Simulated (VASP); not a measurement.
# ZrSe₂: GW band gap, scheme by scheme

ZrSe₂, P-3m1 (no. 164), 3 atoms in the cell. PBE, GW; PAW potentials Zr_sv_GW, Se_GW (PBE set).

GW scheme: evGW0 low-scaling; Iterations: 4; Orbital cutoff (eV): 400; Response cutoff (eV): 130; Empty bands, in units of the plane waves under the response cutoff: 1; Frequency points: 12.

## Input

INCAR.step1:
```
  ALGO = Normal
  EDIFF = 1E-8
  ENCUT = 400
  GGA = PE
  ISMEAR = 0
  LASPH = T
  LCHARG = F
  LREAL = F
  LWAVE = T
  NELM = 150
  PREC = Accurate
  SIGMA = 0.05
```

INCAR.step2, as INCAR.step1 but for:
```
- ALGO = Normal
- NELM = 150
+ ALGO = Exact
+ ISTART = 1
+ LOPTICS = T
+ NBANDS = 272
+ NELM = 1
```

INCAR.step3:
```
  ALGO = EVGW0R
  ENCUT = 400
  ENCUTGW = 130
  GGA = PE
  ISMEAR = 0
  ISTART = 1
  LASPH = T
  LCHARG = F
  LFOCKSTD = T
  LREAL = F
  LWAVE = F
  MAXMEM = 1800
  NBANDS = 272
  NBANDSGW = 22
  NELMGW = 4
  NOMEGA = 12
  PREC = Accurate
  PRECFOCK = Fast
  SIGMA = 0.05
```

KPOINTS:
```
k-points
0
Gamma
  2 2 1
```

POSCAR:
```
ZrSe2
1.0
    3.7980000000      0.0000000000      0.0000000000
   -1.8990000000      3.2891644836      0.0000000000
    0.0000000000      0.0000000000      6.1920000000
Zr Se
1 2
Direct
    0.0000000000      0.0000000000      0.0000000000
    0.6666666667      0.3333333333      0.7500000000
    0.3333333333      0.6666666667      0.2500000000
```

Commands (each step's output is kept before the next begins):
```
cat potpaw_PBE.64/Zr_sv_GW/POTCAR potpaw_PBE.64/Se_GW/POTCAR > POTCAR
cp INCAR.step1 INCAR
mpirun -np 4 vasp_std > vasp.out
cp INCAR.step2 INCAR
mpirun -np 4 vasp_std > vasp.out
cp INCAR.step3 INCAR
mpirun -np 4 vasp_std > vasp.out
```

## Result

- Quasiparticle gap on the mesh (eV): 0.80
- Gap of the starting point on the mesh (eV): 0.26
- Quasiparticle gap at the zone centre (eV): 1.40
- Starting gap at the zone centre (eV): 0.67
- Correction of the gap between the band edges on the mesh (eV): 0.55
- Shift of the valence top (eV): -0.43
- Shift of the conduction bottom (eV): 0.11
- Z of the valence top at the zone centre: 0.71

Levels near the gap:

| k point | band | start (eV) | quasiparticle (eV) |
|---|---|---|---|
| 0 0 0 | 9 | 1.49 | 1.09 |
| 0 0 0 | 10 | 4.30 | 3.79 |
| 0 0 0 | 11 | 4.30 | 3.79 |
| 0 0 0 | 12 | 4.39 | 3.95 |
| 0 0 0 | 13 | 5.05 | 5.36 |
| 0 0 0 | 14 | 5.05 | 5.36 |
| 0 0 0 | 15 | 5.58 | 5.81 |
| 0 0 0 | 16 | 8.49 | 8.81 |
| 0.5 -0 0 | 9 | 1.58 | 1.23 |
| 0.5 -0 0 | 10 | 1.70 | 1.32 |
| 0.5 -0 0 | 11 | 2.20 | 1.63 |
| 0.5 -0 0 | 12 | 2.96 | 2.38 |
| 0.5 -0 0 | 13 | 4.64 | 4.76 |
| 0.5 -0 0 | 14 | 6.51 | 7.01 |
| 0.5 -0 0 | 15 | 6.83 | 7.29 |
| 0.5 -0 0 | 16 | 8.92 | 9.33 |

Gap by iteration:

| iteration | gap (eV) |
|---|---|
| 1 | 0.70 |
| 2 | 0.78 |
| 3 | 0.80 |
| 4 | 0.80 |

Limits: the gaps are those between levels on the mesh, so a band edge that lies off it isn't seen.

VASP 6.6.1 took 413 s on 4 cores (AMD EPYC 7R43 (Zen 3)), a shared host.
